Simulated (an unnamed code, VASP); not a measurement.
# InP in VASP and in the unnamed code

The input INCAR:

```
SYSTEM = InP
PREC = Accurate
ENCUT = 520
EDIFF = 1E-7
ISMEAR = -1
SIGMA = 0.05
LREAL = .FALSE.
LASPH = .TRUE.
NELM = 60
ALGO = Normal
ISIF = 2
LWAVE = .FALSE.
LCHARG = .FALSE.
GGA = PS
NBANDS = 26
```

Contents of KPOINTS:

```
Automatic mesh
0
G
  7 7 4
  0 0 0
```

File POSCAR:

```
InP
1.0
    4.0830232956      0.0000000000      0.0000000000
   -2.0415116477      3.5360018982      0.0000000000
    0.0000000000      0.0000000000      6.7003592563
In P
2 2
Direct
    0.3333333333      0.6666666667      0.0001962500
    0.6666666667      0.3333333333      0.5001962500
    0.3333333333      0.6666666667      0.3748047500
    0.6666666667      0.3333333333      0.8748047500
```

The input input.yaml:

```yaml
crystal:
  lattice:
    - [4.0830232956, 0.0, 0.0]
    - [-2.0415116477, 3.5360018982, 0.0]
    - [0.0, 0.0, 6.7003592563]
  atoms:
    - { symbol: In, position: [0.3333333333, 0.6666666667, 0.00019625] }
    - { symbol: In, position: [0.6666666667, 0.3333333333, 0.50019625] }
    - { symbol: P, position: [0.3333333333, 0.6666666667, 0.37480475] }
    - { symbol: P, position: [0.6666666667, 0.3333333333, 0.87480475] }
hamiltonian:
  xc: pbesol
  pseudopotentials: { kind: paw }
kpoints:
  mp_grid: { grid: [7, 7, 4] }
scf:
  occupations: { method: fermi_dirac, width: 0.05 }
output:
  forces: true
  stress: true
  eigenvalues: true
```

Change from the starting cell: volume scaled by 0.94.

Alike in both runs: task single point; functional PBEsol; k mesh 7 × 7 × 4; occupations fermi-dirac, width 0.05 eV; no spin polarisation.

|  | VASP | unnamed code |
| --- | --- | --- |
| version | VASP 6.6.1 | unnamed code |
| potentials or method | VASP PAW PBE potentials, release 64 (In_d, P) | unnamed-code PAW |
| plane-wave cutoff (eV) | 520 | 420 |
| valence electrons in the cell | 36 | 36 |

The unnamed code gave:

| Property | Result |
| --- | --- |
| gap on the k mesh at the Fermi level (eV) | 0.90 |
| least direct gap on the mesh (eV) | 0.90 |
| pressure (GPa) | 3.6 |
| rms of the force components (eV/Å) | 0.008 |

Task: Estimate VASP's values.

Result: gap on the k mesh at the Fermi level (eV): 0.90; least direct gap on the mesh (eV): 0.90; pressure (GPa): 3.6; rms of the force components (eV/Å): 0.007.

Atom by atom the forces differ by 0.000 eV/Å (rms over components).

Caveats: spin-orbit coupling is left out, which moves the levels of the heavy elements; the PAW data sets were made with another functional, which shifts forces and pressure a little (VASP); an odd mesh through Γ misses points on the zone boundary, where band edges often lie (VASP); odd divisions of the mesh miss points on the zone boundary, where band edges often lie, so the gap on the mesh can be too wide (unnamed code); the PAW data sets come from PBE, with cores solved anew for the run's functional, which leaves a small shift of forces and pressure (unnamed code).

Cost of the runs:

- unnamed code: 2 s of wall time on 2 threads of an Arm Neoverse V2, started by `dft run input.yaml --threads 2 --pin off --max-ram 5120MiB --backend cpu --events-out ev --progress --plain --runs-dir out`.

Each time is that of a single run on a shared host, so it is rough. A time includes anything else that the run computed. The unnamed code was a development build.
